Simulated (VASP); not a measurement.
LaGe3Rh:

```xyz
5
Lattice="-2.2161 2.2161 5.0507 2.2161 -2.2161 5.0507 2.2161 2.2161 -5.0507" Properties=species:S:1:pos:R:3 pbc="T T T"
La    0.0000    0.0000    5.8455
Rh    0.0000    0.0000    2.4130
Ge    0.0000    0.0000    0.0038
Ge    0.0000    2.2161    3.4539
Ge    2.2161    0.0000    3.4539
```

The cell is a database's computed one.

| Quantity | Value |
| --- | --- |
| Program | VASP 6.6.1 |
| Task | relaxation of cell and atoms |
| Functional | BLYP |
| Potentials or basis | VASP PAW PBE potentials, release 64 (La, Rh_pv, Ge_d) |
| Cutoff | 600 eV |
| k mesh | 7 × 7 × 7 |
| Occupations | fermi-dirac, width 0.05 eV |
| Spin | no spin polarisation |

At the start: pressure 8.4 GPa; volume 19.84 Å³/atom.

Question: Where does the relaxation end?

Answer: Over 21 steps the energy falls by 42.0 meV/atom and the volume is 21.60 Å³/atom (+8.8 %); space group I4mm (No. 107, to 0.05 Å).

The path:
| step | energy change (eV) | largest force (eV/Å) | pressure (GPa) | volume (Å³) |
| --- | --- | --- | --- | --- |
| 1 | 0.0000 | 0.2084 | 8.42 | 99.22 |
| 2 | -0.0882 | 0.3139 | -4.77 | 114.96 |
| 3 | -0.2054 | 0.1616 | -0.05 | 107.68 |
| 4 | -0.2054 | 0.1563 | 0.08 | 107.51 |
| 5 | -0.2078 | 0.0841 | 0.11 | 107.60 |
| 6 | -0.2089 | 0.0901 | 0.12 | 107.71 |
| 7 | -0.2090 | 0.0909 | 0.09 | 107.73 |
| 8 | -0.2095 | 0.0429 | -0.05 | 107.97 |
| 9 | -0.2096 | 0.0437 | -0.11 | 107.99 |
| 10 | -0.2096 | 0.0281 | 0.11 | 107.81 |
| 11 | -0.2096 | 0.0328 | 0.01 | 107.86 |
| 12 | -0.2096 | 0.0308 | 0.13 | 107.84 |
| 13 | -0.2096 | 0.0319 | -0.02 | 107.85 |
| 14 | -0.2096 | 0.0306 | 0.09 | 107.84 |
| 15 | -0.2098 | 0.0214 | 0.04 | 107.89 |
| 16 | -0.2098 | 0.0216 | -0.03 | 107.91 |
| 17 | -0.2098 | 0.0218 | -0.02 | 107.92 |
| 18 | -0.2098 | 0.0214 | -0.03 | 107.94 |
| 19 | -0.2098 | 0.0210 | 0.04 | 107.93 |
| 20 | -0.2098 | 0.0218 | 0.02 | 107.94 |
| 21 | -0.2099 | 0.0048 | -0.04 | 107.99 |

Final structure:
```
CELL_PARAMETERS angstrom
-2.28426 2.28426 5.17393
2.28426 -2.28426 5.17393
2.28426 2.28426 -5.17393
ATOMIC_POSITIONS crystal
La 0.57730 0.57730 0.00000
Rh 0.23999 0.23999 0.00000
Ge 0.00228 0.00228 0.00000
Ge 0.84111 0.34111 0.50000
Ge 0.34111 0.84111 0.50000
```

Caveat: the PAW data sets were made with another functional, which shifts forces and pressure a little.

Timing: the BLYP cell relaxation behind this (5 atoms in its input) needed 37 min on one MPI rank of Intel Xeon 6975P-C (Granite Rapids). Command: `mpirun -np 1 vasp_std > vasp.out`. The host was shared, so the time is rough.
